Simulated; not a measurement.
A sound run on ZnCu (Pm-3m), total moment held at 0.8 μB (DFT, PBE, all-electron LAPW, scalar-relativistic):

```yaml
crystal:
  lattice:
    - [2.945, 0.0, 0.0]
    - [0.0, 2.945, 0.0]
    - [0.0, 0.0, 2.945]
  atoms:
    - { symbol: Zn, position: [0.5, 0.5, 0.5] }
    - { symbol: Cu, position: [0.0, 0.0, 0.0], spin: 0.8 }
magnetization:
  spin_polarized: true
  initial_magnetization: 0.8
  spin_locking: { lock_magnetization: hard }
kpoints:
  mp_grid: { grid: [10, 10, 10] }
scf:
  occupations: { method: fermi_dirac, width: 0.05 }
  lower_state_search: "off"
hamiltonian:
  xc: pbe
  pseudopotentials: { kind: all_electron, lapw: { basis_error: 0.001 } }
output:
  forces: true
  stress: true
  eigenvalues: false
```

It converged in 10 iterations. Site moments (μB): Zn1 0.22, Cu2 0.37. Cell moment 0.80 μB. Pressure 5.81 GPa.

The input is then changed, output keys apart:

```diff
+  convergence: { dr2_threshold: 1.0e-16 }
+  max_iter: 60
```

How does the run end?

The run converged. Free energy -93906.9007 eV against -93906.9007 eV, cell moment 0.80 μB, pressure 5.81 GPa. The change did no harm here: the energy is that of the sound run to 1 meV per atom.
```
settings of this run that can trade accuracy for cost: output.eigenvalues: false. Do not mix this run's numbers with those of runs without the same settings; the input reference describes each key
LAPW: plane waves up to 8.805 Å⁻¹, error target 1.0e-3 eV per atom; small_component_spin mean_spin; Cu in spheres of 1.277 Å, 19 of its electrons in bands, Dirac shells []; Zn in spheres of 1.274 Å, 20 of its electrons in bands, Dirac shells [] (how accurate: hamiltonian.pseudopotentials.lapw.basis_error, Limitations)
Engine: dft
Pseudopotentials: kind: all_electron
Pseudopotential: Zn, LAPW, valence charge 20, lapw/all_electron/scalar/gaussian/Zn, Koelling and Harmon's equation, gaussian nucleus
Pseudopotential: Cu, LAPW, valence charge 19, lapw/all_electron/scalar/gaussian/Cu, Koelling and Harmon's equation, gaussian nucleus
Functional definition: PBE
  parameter kappa = 0.804
  parameter beta = 0.06672455060314922
  exchange = pbe_x(kappa = kappa, mu = beta*pi^2/3)
  correlation = pbe_c(beta = beta)
Crystal: 2 atoms, lattice volume = 25.542 Å³
Basis set: ecut = 295.38412475254313 eV, 305 PW (Γ), exchange–correlation at level 2
Bands: 24, of which v1, the nominal top of the filled ones, is band 20 counted from 1 (19 counted from 0)
Symmetry: 48 space group operations
Space group: Pm-3m (ITA 221), of the structure as read, at distance tolerance 2.9e-5 Å
Magnetic group: BNS 221.92 (UNI 1594), of the structure as read, at distance tolerance 2.9e-5 Å
k-points: 56 of 1000
Non-local potential: Zn, projectors of the file, none
Non-local potential: Cu, projectors of the file, none
Initial density: superposition of atomic densities (chi_scale 0.1, normalization cell)
Starting moments: Σ|m| = 0.8 μB on 1 of 2 sites
[...]
Entropy (-TS):   -0.004119 eV (-2.059 meV/atom)
Fermi energy:    16.516361 (↑ 18.095752, ↓ 14.936970) eV
--- Per-component energies (eV) ---
  E_band       = -874.187196
  E_kinetic    = 95582.798601
  E_xc         = -3791.436512
  E_electrostatic = -185698.258636  (all electrons and nuclei)
  E_smearing   = -0.004119  (= −TS)
  E_closure    = 0.000000  (closes the sum)
  E_atoms      = -93902.447362  (free atoms, spherical and without spin; not in F)
  Σ components = -93906.900666   (vs F -93906.900666, Δ=0.00e0)
  Basis errors (estimates in eV, not in F): energy 2.5e-4 per atom: plane waves 2.3e-4 (1.2e-4 summed), levels above the bands 7.5e-24, relativity 1.0e-8, radial functions 1.6e-5, core shells 2.2e-11; eigenvalues (radial functions only) 1.2e-6; not estimated: angular momenta, meshes, grids; target (lapw.basis_error) 1.0e-3; muffin-tin radii Cu 1.277 Å, Zn 1.274 Å
--- Forces (eV/Å), atoms counted from 1 ---
  atom   1  Zn    -0.00000000     0.00000000     0.00000000
  atom   2  Cu    -0.00000000    -0.00000000     0.00000000
  max |Σ_I F_I| component: 1.18e-30 eV/Å
--- Stress (GPa, compression-positive) ---
        5.812404       0.000000       0.000000
        0.000000       5.812404       0.000000
        0.000000       0.000000       5.812404
  P = ⅓ Tr σ = 5.8124 GPa (58.124 kbar)
settings of this run that can trade accuracy for cost: output.eigenvalues: false. Do not mix this run's numbers with those of runs without the same settings; the input reference describes each key
```

Timing: of two timed runs behind this (inputs of 2 atoms), the shorter took 19 s of wall time and the longer 26 s, on one thread of Intel Xeon Platinum 8488C (Sapphire Rapids). Launch command: `dft run input.yaml --threads 1 --pin off --max-ram 3072MiB --backend cpu --events-out ev --progress --plain --runs-dir out`. The hosts were shared, so the times are rough. The program was a development build.
